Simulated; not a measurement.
Ga₂O₃: rigid cleavage

Theory: DFT PBE, scalar-relativistic, plane waves, PAW. The runs took a 420 eV cutoff, a Γ-centred 6×6×3 mesh and Gaussian smearing (0.05 eV). No spin polarisation. Energies are free energies at this smearing, counted from the undisturbed cell; pressure is positive in compression.

The undisturbed cell (relaxed at this level; this form isn't the usual structure):

```
Ga O
1.0
    -2.52872   -4.37988    0.00000
     2.52872   -4.37988    0.00000
     0.00000    2.91992    9.08207
Ga O
8 12
Direct
  0.17793 0.17793 0.45440
  0.67793 0.67793 0.95440
  0.07207 0.07207 0.13680
  0.57207 0.57207 0.63680
  0.32207 0.32207 0.88680
  0.82207 0.82207 0.38680
  0.42793 0.42793 0.20440
  0.92793 0.92793 0.70440
  0.32183 0.92817 0.79560
  0.82183 0.42817 0.29560
  0.62500 0.32183 0.79560
  0.12500 0.82183 0.29560
  0.92817 0.62500 0.79560
  0.42817 0.12500 0.29560
  0.17817 0.57183 0.54560
  0.67817 0.07183 0.04560
  0.87500 0.17817 0.54560
  0.37500 0.67817 0.04560
  0.57183 0.87500 0.54560
  0.07183 0.37500 0.04560
```

The cut lies on the cell's a–b face, a (0 0 1) plane (indices in the standard cell, whose axes needn't be the Cartesian ones shown) of area 22.15 Å², between layers 0.83 Å apart. Vector c is lengthened by d along the normal with the atoms' Cartesian places fixed: one unrelaxed cut a cell.

Over the sampled range (0.00 to 3.00), is the undisturbed cell the lowest point?

Yes, every other sampled point lies higher.

Does the gap on the k-mesh survive along the scan?

It is 2.40 eV in the undisturbed cell and reads zero at d (Å) = 1.00, 2.00, 3.00. Where the gap reads zero the k-mesh, chosen for the insulator, is on the coarse side.

The scan:

```csv
d (Å),energy (J/m²)
0.00,0.00
0.50,1.81
1.00,4.91
2.00,7.61
3.00,8.09
```

Cost: 5 runs of about 8.7 core-minutes in all, on Intel Xeon Platinum 8375C (Ice Lake) (shared hosts).